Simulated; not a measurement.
**Au: the effect of functional**

The system is Au.

```
Au
1.0
     1.40184   -2.53878    0.00000
     1.40184    2.53878    0.00000
     0.00000    0.00000    4.86033
Au
2
Direct
  0.33467 0.66533 0.25000
  0.66533 0.33467 0.75000
```

This isn't the form of Au at room conditions, which is fcc.

The cell isn't the ideal one: volume scaled by 0.98.

Alike in all runs:

| Item | Value |
| --- | --- |
| Program | unnamed code |
| Task | single point |
| Potentials or basis | all-electron LAPW, scalar-relativistic |
| Cutoff | 265 eV (chosen from the basis error) |
| Basis error allowed | 0.001 eV/atom |
| k mesh | 11 × 11 × 6 |
| Occupations | fermi-dirac, width 0.05 eV |
| Spin | no spin polarisation |

Q: One run gave: pressure 2.9 GPa; largest force 0.02 eV/Å. Which functional did it use?
A. PBEsol
B. r2SCAN
C. LDA

A: B.

| functional | pressure (GPa) | largest force (eV/Å) |
| --- | --- | --- |
| LDA | -6.8 | 0.02 |
| PBEsol | -2.2 | 0.03 |
| r2SCAN | 2.9 | 0.02 |

Wall times with 2 atoms in the input: PBEsol single point, 91 s; LDA single point, 94 s; r2SCAN single point, 2 min. They ran on one thread of Arm Neoverse N1. Each time covers all that its run computed. The hosts were shared, and the program was a development build.
